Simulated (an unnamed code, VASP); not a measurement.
# Si72O143 (V_O): VASP beside the unnamed code

Aim: how closely do two programs agree when they are given the same cell, functional and k mesh? The cell is taken from a series of runs on this material, whose earlier steps may have relaxed, scaled, displaced or heated it; both programs get it as it stands.

Main program and level: unnamed code; plane waves, with VASP 6.6.1 beside it; PBEsol.

## Step 1: The structure

The cell holds 215 atoms: 72 Si and 143 O. Its edges and angles: a = 14.710 Å, b = 14.710 Å, c = 14.845 Å, α = 70.3°, β = 70.3°, γ = 71.3°. It derives from SiO2 (SiO2 (P3_121)). Nearest the centre at fractional (0.483, 0.410, 0.482): Si61 at 1.23 Å, Si45 at 1.39 Å, O131 at 2.16 Å, O198 at 2.43 Å, O93 at 2.44 Å, O160 at 2.46 Å, O158 at 2.53 Å, O166 at 2.63 Å.

## Step 2: unnamed code: single point, PBEsol

The unnamed code runs on its PAW soft_1 files.

With cell and atoms fixed, the geometry can't cause a difference; cores, projectors, grids and the points listed under the comparison can.

input.yaml

```yaml
crystal:
  checkpoint: "../q0.relax.run"
  host: checkpoint
basis:
  ecutwfc: 420
  xc_grid: 2
hamiltonian:
  xc: pbesol
  pseudopotentials: { kind: paw, paw: { folder: soft_1 }, xc_functional: pbe }
kpoints:
  mp_grid: { grid: [1, 1, 1] }
scf:
  occupations: { method: fixed }
  max_iter: 100
output:
  forces: true
  charged_corrections:
    epsilon: [2.49, 2.49, 2.52]
    static_epsilon: [4.63, 4.63, 4.85]
    defect_position: [0.482699, 0.409996, 0.482363]
  eigenvalues: true
checkpoint:
  read: "../q0.relax.run"
  write: "../q0.gamma.run"
  compress: false
  write_wavefunctions: false
  write_every: 100000
```

Command:

```bash
$ dft run input.yaml --threads 32 --pin off --max-ram 84787MiB --backend cuda --events-out ev --progress --plain --runs-dir out --max-vram 78GiB
```

Numbers of over 12 decimals in the logs are rounded to 6 here.

The log of the run:

```text
crystal.checkpoint: the structure is that of <dir>, a `relax` run, at its step 8: its result, under pbesol at a charge of 0 e; 215 atoms read, 0 with a starting moment; crystal.structure_sha256 for this input is
Engine: dft, aarch64-unknown-linux-gnu
Pseudopotentials: kind: paw
Pseudopotential: Si, paw, valence charge 4, recommended cutoff 420 eV (normal), soft_1/Si.paw
Pseudopotential: O, paw, valence charge 6, recommended cutoff 420 eV (normal), soft_1/O.paw
Functional definition: PBEsol
  exchange = pbesol_x
  correlation = pbesol_c
device memory: the entry about to start is reckoned to put 7.7 GiB on a device that reports 169.0 GiB free (of which the cap on the GPU budget leaves the run 78.0 GiB)
GPU FFT provider: cuFFT
GPU libraries: cuBLAS 13.8.1, cuFFT 12.4.0, cuSOLVER 12.3.2
GPU matrix products: emulated (plane waves: as basis.precision tells), large ones in fixed point in workspaces of 1.00 GiB
Crystal: 215 atoms, lattice volume = 2769.353 Å³
Basis set: ecut = 420 eV, 54157 PW (Γ), exchange–correlation on 200×200×200 points (8 copies of the dense FFT grid, shifted against one another)
Bands: 788, of which v1, the nominal top of the filled ones, is band 573 counted from 1 (572 counted from 0)
Symmetry: 1 space group operations
Space group: P1 (ITA 1), of the structure as read, at distance tolerance 1.4e-4 Å
k-points: 1
Non-local potential: Si, projectors of the file, l = 0: 2, l = 1: 2, l = 2: 1
Non-local potential: O, projectors of the file, l = 0: 2, l = 1: 2, l = 2: 1
PAW form: soft (Blöchl's): semilocal exchange-correlation on the pseudo side does not see the compensation charge
PAW frozen core: Si, regenerated for the run's functional, and the local potential with it (the file was generated under x = pbe(κ = 0.804, μ = 0.219515), c = pbe(β = 0.066725))
PAW frozen core: O, regenerated for the run's functional, and the local potential with it (the file was generated under x = pbe(κ = 0.804, μ = 0.219515), c = pbe(β = 0.066725))
PAW one-centre angular grid: Si, 110 points (default); XC on 64 Gauss nodes
PAW one-centre angular grid: O, 110 points (default); XC on 64 Gauss nodes
Initial density: read from a saved state, or passed on in memory by an earlier SCF of this step, an earlier step, the calling program or the single point that the run made first
Initial wavefunctions: pseudopotential atomic-orbital guess — the wavefunctions supplied were not used: wavefunction packing (Γ-real/complex/spinor) differs
GPU buffer pool allocated for 1000000 grid points (all kernels)
GPU transforms: local potential and band sums: pruned to the plane-wave sphere, on 100×100×100
Functional: x = pbesol(κ = 0.804, μ = 0.123457), c = pbesol(β = 0.046)
iter 1 solved again at ethr=1.09e-7 eV; its pass at ethr=3.10e-3 eV (dr2=1.25e-3 eV) is discarded
SCF iter   1: F=—  HF=-125193.456919 eV  |Δ(HF+E_count)|=         —  Δρ=1.42e-5  dr2=1.98e-6  Hψ=5611
preconditioner: auto → Resta (q_TF=auto, 2.355 Å⁻¹)  ε∞=3.1  [insulator: Δε(μ)=5.263 eV  Ē_g=16.658 eV  n_scr=608 (ndim 8)  ℏωp=23.9 eV  f_vac=0.112  ε∞_Penn≈3.1]
SCF iter   2: F=—  HF=-125193.455099 eV  |Δ(HF+E_count)|=   1.82e-3  Δρ=7.04e-6  dr2=3.59e-7  Hψ=1560
SCF iter   3: F=-125193.455101 eV  HF=-125193.455100 eV  |Δ(HF+E_count)|=   9.72e-7  Δρ=2.53e-6  dr2=7.26e-8  Hψ=6137
SCF 1 converged in 3 iterations: F = -125193.455101 eV  dr2 = 7.26e-8
  greatest PAW one-centre occupation: 0.860 electrons in one spin orbital (limit 2), on the O atom at site 85 (counted from 0), in its partial waves of l = 0
SCF converged after 3 iterations
Free energy (F): -125193.455101 eV
Harris-Foulkes:  -125193.455100 eV  (|F-HF|=1.42e-7)
Internal energy: -125193.455101 eV  (E = F + TS)
E sigma→0 (E₀):  -125193.455101 eV
Fermi energy:    2.715887 eV
--- Per-component energies (eV) ---
  E_band       = -5191.705069
  E_kinetic    = 27700.309757
  E_local      = -70347.967481  (includes V_loc(G=0)·N_el)
  E_nonlocal   = 9127.721956
  E_hartree    = 25673.787814
  E_xc         = -14204.944396
  E_vxc        = -16504.558140  (∫ρ·V_xc dr)
  E_paw        = -58448.166159  (= ΣΔE_a)
  E_vpaw       = -6514.866667  (= ΣTr[D̂ρ^β])
  E_aug_tail   = 0.119449  (compensation charges beyond the density's cutoff)
  E_ewald      = -44701.634584
  E_core_change = 7.318542  (= ΣΔE_core)
  E_smearing   = -0.000000  (= −TS)
  E_closure    = -0.000000  (closes the sum)
  Σ components = -125193.455101   (vs F -125193.455101, Δ=0.00e0)
--- Forces (eV/Å), atoms counted from 1 ---
  atom   1  Si    -0.00020451    -0.00021194     0.00001814
  atom   2  Si    -0.00037560    -0.00024971    -0.00047940
  atom   3  Si     0.00001468     0.00019817    -0.00000115
  atom   4  Si    -0.00030684    -0.00031301    -0.00006986
  atom   5  Si     0.00023911    -0.00036996    -0.00046131
  atom   6  Si     0.00005251    -0.00011721    -0.00063264
  [... 209 more lines of this table ...]
  max |Σ_I F_I| component: 1.40e-4 eV/Å
--- Band table (eV) ---
  k-point 0: bands = ["-17.0185", "-16.7585", "-16.7541", "-16.7512", "-16.7466", "-16.7408", "-16.7159", "-16.6497", "-16.6451", "-16.6409", "-16.6294", "-16.6245", "-16.6044", "-16.5608", "-16.5522"
```

Elapsed: 2.7 s, on 1 × NVIDIA GB200 (shared by up to 2 runs) with 32 threads of Arm Neoverse V2, shared host; peak memory 1.4 GiB.

## Step 3: VASP: single point, PBEsol

The same cell, functional and mesh now go to VASP, with its own data sets.

Lines of VASP's logs that name or quote its potential files are left out.

INCAR

```
SYSTEM = Si72O143
PREC = Accurate
ENCUT = 520
EDIFF = 1E-06
NELM = 120
ISMEAR = 0
SIGMA = 0.01
LREAL = Auto
ALGO = Normal
GGA = PS
NBANDS = 723
LORBIT = 11
LWAVE = .FALSE.
LCHARG = .FALSE.
ISIF = 2
LASPH = .TRUE.
GGA_COMPAT = .FALSE.
EFERMI = MIDGAP
```

POSCAR

```
Si72O143
1.0
   -4.9484137309      8.5709039988     10.8826433342
    9.8968274618      0.0000000000     10.8826433342
    7.4226205963     12.8563559982      0.0000000000
Si O
72 143
Direct
    0.0010200000      0.0006900000      0.1764100000
    0.2507600000      0.2504300000      0.0107000000
[... 8 atom lines left out ...]
    0.2088500000      0.4506800000      0.5229900000
    0.4639500000      0.2098800000      0.3624000000
[... 1 atom line left out ...]
    0.2496700000      0.2504400000      0.6749300000
[... 3 atom lines left out ...]
    0.4640000000      0.2068400000      0.6908100000
[... 3 atom lines left out ...]
    0.2833300000      0.5502700000      0.3000600000
[... 5 atom lines left out ...]
    0.2859500000      0.5402300000      0.6300800000
[... 1 atom line left out ...]
    0.4670200000      0.6908900000      0.3569100000
[... 10 atom lines left out ...]
    0.7164500000      0.4507800000      0.1886800000
[... 2 atom lines left out ...]
    0.7505900000      0.2505300000      0.3413200000
    0.5342100000      0.3165100000      0.4671900000
[... 1 atom line left out ...]
    0.7142300000      0.4483000000      0.5218000000
[... 3 atom lines left out ...]
    0.5346800000      0.3003200000      0.8049200000
[... 3 atom lines left out ...]
    0.5002400000      0.5019400000      0.1775900000
[... 2 atom lines left out ...]
    0.7856400000      0.5485500000      0.2999800000
[... 2 atom lines left out ...]
    0.5049900000      0.4763000000      0.4981500000
[... 12 atom lines left out ...]
    0.4840400000      0.4137700000      0.1464700000
[... 12 atom lines left out ...]
    0.3450000000      0.2198500000      0.3902700000
[... 1 atom line left out ...]
    0.2563900000      0.4688900000      0.4045800000
[... 1 atom line left out ...]
    0.2655400000      0.3413300000      0.5761000000
[... 1 atom line left out ...]
    0.4839200000      0.2962400000      0.3945400000
[... 3 atom lines left out ...]
    0.4844900000      0.4114200000      0.8194900000
[... 1 atom line left out ...]
    0.3455100000      0.2153400000      0.7192600000
[... 1 atom line left out ...]
    0.2591100000      0.4645600000      0.7383100000
[... 3 atom lines left out ...]
    0.4837600000      0.2860600000      0.7313900000
[... 2 atom lines left out ...]
    0.2323000000      0.6621000000      0.3125400000
[... 10 atom lines left out ...]
    0.4032500000      0.5361500000      0.2625400000
    0.2536200000      0.6533700000      0.6387400000
[... 2 atom lines left out ...]
    0.3468500000      0.7092500000      0.3872700000
[... 4 atom lines left out ...]
    0.2247700000      0.5351300000      0.5599000000
[... 2 atom lines left out ...]
    0.4036500000      0.5047300000      0.5819200000
[... 12 atom lines left out ...]
    0.7323500000      0.1599400000      0.3155400000
[... 1 atom line left out ...]
    0.5968000000      0.4630400000      0.2219400000
[... 1 atom line left out ...]
    0.5114300000      0.2229900000      0.2445100000
[... 2 atom lines left out ...]
    0.7689900000      0.3392900000      0.2410900000
[... 4 atom lines left out ...]
    0.7317100000      0.1595800000      0.6488600000
[... 1 atom line left out ...]
    0.5962200000      0.4551300000      0.5477900000
[... 1 atom line left out ...]
    0.5087300000      0.2334700000      0.5721400000
    0.7625200000      0.4653300000      0.4036100000
    0.5147700000      0.0979200000      0.4163700000
    0.7683700000      0.3387700000      0.5769900000
[... 2 atom lines left out ...]
    0.6548800000      0.2913000000      0.4232500000
[... 7 atom lines left out ...]
    0.5168000000      0.0940000000      0.7407300000
[... 9 atom lines left out ...]
    0.5107100000      0.7121100000      0.2377800000
[... 3 atom lines left out ...]
    0.7420000000      0.5328400000      0.2210200000
[... 9 atom lines left out ...]
    0.5137700000      0.5748300000      0.4045600000
[... 16 atom lines left out ...]
    0.9047600000      0.5368300000      0.9282000000
```

KPOINTS

```
Automatic mesh
0
Gamma
1 1 1
0 0 0
```

The projector-augmented-wave data sets are Si and O (PBE family, release 64).

Command:

```bash
$ export OMP_NUM_THREADS=3
$ mpirun -np 1 vasp_gam
```

The log of the run:

```text
[banner, memory and clock lines left out]
running    1 mpi-ranks, on    1 nodes
[...]
Offloading initialized ...    1 GPUs detected
[...]
|                                                                             |
|               ----> ADVICE to this user running VASP <----                  |
|                                                                             |
|     You enforced a specific xc type in the INCAR file but a different       |
|     [... a line on the potential file left out ...]
|     I HOPE YOU KNOW WHAT YOU ARE DOING!                                     |
|                                                                             |

 LDA part: xc-table for (Slater+PW92), standard interpolation
 POSCAR, INCAR and KPOINTS ok, starting setup
[...]
entering main loop
       N       E                     dE             d eps       ncg     rms          rms(c)
DAV:   1     0.104304608763E+05    0.10430E+05   -0.68627E+05  1478   0.156E+03
DAV:   2    -0.105923179514E+04   -0.11490E+05   -0.11153E+05  1761   0.380E+02
DAV:   3    -0.195395327108E+04   -0.89472E+03   -0.88956E+03  1724   0.113E+02
DAV:   4    -0.197179002779E+04   -0.17837E+02   -0.17764E+02  1748   0.172E+01
[...]
DAV:  14    -0.176586225133E+04   -0.80308E-04   -0.91192E-05  1676   0.141E-02    0.227E-02
DAV:  15    -0.176586226607E+04   -0.14736E-04   -0.58671E-05  1660   0.102E-02    0.450E-03
DAV:  16    -0.176586226648E+04   -0.40988E-06   -0.38381E-06  1476   0.329E-03
   1 F= -.17658623E+04 E0= -.17658623E+04  d E =0.000000E+00
```

Hardware: 1 × NVIDIA H100 80GB HBM3 (shared with other runs) with 1 MPI rank × 3 threads of AMD EPYC 7R13 (Zen 3), shared host.

Parts of OUTCAR (step 3):

```text
  FREE ENERGIE OF THE ION-ELECTRON SYSTEM (eV)
  ---------------------------------------------------
  free  energy   TOTEN  =     -1765.8622664784 eV

  energy  without entropy=    -1765.8622664784  energy(sigma->0) =    -1765.86226648

[... 2 further parts left out ...]
[key lines of the parts left out:]
E-fermi :   3.9616
```

The run ends at a pressure of 0.38 GPa, with forces up to 0.071 eV/Å.

## Step 4: Comparison

Known differences besides the potentials themselves: fixed occupations in the unnamed code, narrow Gaussian smearing in VASP; the cutoff is 420 eV in the unnamed code and 520 eV in VASP (PREC = Accurate, projectors in real space); the unnamed code makes its cores anew for this functional, VASP keeps those of its PBE data sets. Total energies have different zeros and are not compared.

Both answers:

```csv
quantity,unnamed code,VASP,difference
gap on the k mesh (eV),5.264,5.278,-0.015
```

The largest component of a force difference here is 63 meV/Å. A gap on the mesh is an upper bound, since the band edges may lie between its points.

## Step 5: Results

* difference in gap on the k mesh (single point, PBEsol): -0.015 eV
* r.m.s. force difference (single point, PBEsol): 9.6 meV/Å

**Reading.** The r.m.s. force difference is 9.6 meV/Å (single point, PBEsol), within the 12 meV/Å picked in this series as the mark of a large difference. How closely two codes agree says nothing of how well the functional describes the real material.

[Lines on the potential files, build, host, timing and source positions are cut from VASP's logs without a mark.]

[Logs are printed without paths, hosts, clocks, repeated set-up lines and the standing remarks that a program may print on its own settings, such as how far it seeks lower states.]

[Hosts, paths, dates, database ids (printed as entryN), source tags and the programs' standing remarks are cut or masked in the printed files.]

[VASP runs that did not converge can be left out without a line of their own.]
